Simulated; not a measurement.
# TaRu: the effect of functional

Crystal: TaRu.

```
Ta Ru
1.0
     3.07322    0.00000    0.00000
     0.00000    3.07322    0.00000
     0.00000    0.00000    3.41144
Ta Ru
1 1
Direct
  0.50000 0.50000 0.50000
  0.00000 0.00000 0.00000
```

The cell isn't the ideal one: volume scaled by 1.02.

Alike in all runs:

* Program: an electronic-structure code
* Task: single point
* Potentials or basis: all-electron LAPW, scalar-relativistic
* Cutoff: 270 eV (chosen from the basis error)
* Basis error allowed: 0.001 eV/atom
* k mesh: 9 × 9 × 8
* Occupations: fermi-dirac, width 0.05 eV
* Spin: no spin polarisation

```tsv
functional	pressure (GPa)
LDA	-14.9
PBEsol	?
r2SCAN	-6.1
```

Problem. What does the run with functional PBEsol give?

Solution. Pressure -9.7 GPa.

Run times: 3 timed runs behind this (inputs of 2 atoms) took 36 to 42 s of wall time each, on one thread of AMD EPYC 7R43 (Zen 3). The hosts were shared, and the program was a development build.
